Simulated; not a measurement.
How far is PAW off for InP?

```
In P
1.0
     0.00000    2.93050    2.93050
     2.93050    0.00000    2.93050
     2.93050    2.93050    0.00000
In P
1 1
Direct
  0.00000 0.00000 0.00000
  0.75000 0.75000 0.75000
```

Atoms are numbered in the order listed.

The cell is COD entry 1010146, as deposited and not checked against the literature; nothing was relaxed. It is an old determination, and later ones may differ.

Spin–orbit coupling is left out, though it moves levels of the heavy atoms by tenths of an eV or more.

Levels of theory: DFT, PBE, PAW with the program's default frozen-core files, scalar-relativistic; DFT, PBE, all-electron LAPW, scalar-relativistic.

For PAW: a Γ-centred 11×11×11 k mesh, Fermi–Dirac smearing of 0.03 eV, cutoff 420 eV, no spin polarisation. LAPW targets a basis error of 0.25 meV/atom. The runs share mesh, smearing and spin set-up. Plane-wave (PAW) pressures include the program's estimate of the Pulay term.

Stress and pressure are positive in compression.

Levels count from the top of the valence band.

PAW results:

| quantity | PAW |
| --- | --- |
| pressure (GPa) | 3.34 |
| band gap (eV) | 0.716 |
| highest filled level at L (eV) | -0.971 |
| lowest empty level at L (eV) | 1.504 |
| highest filled level at Γ (eV) | 0.000 |
| lowest empty level at Γ (eV) | 0.716 |

Question: What does LAPW (all electrons) give for the same quantities?

Answer: 
```csv
quantity,LAPW
pressure (GPa),3.34
band gap (eV),0.714
highest filled level at L (eV),-0.970
lowest empty level at L (eV),1.504
highest filled level at Γ (eV),0.000
lowest empty level at Γ (eV),0.714
```

Time and hardware: of two timed runs behind this (inputs of 2 atoms), the shorter took 30 s of wall time and the longer 34 s, on one thread (processor not recorded). Launch command: `dft run input.yaml --threads 1 --pin off --max-ram 2048MiB --backend cpu --events-out ev --progress --plain --runs-dir out`. The program was a development build.
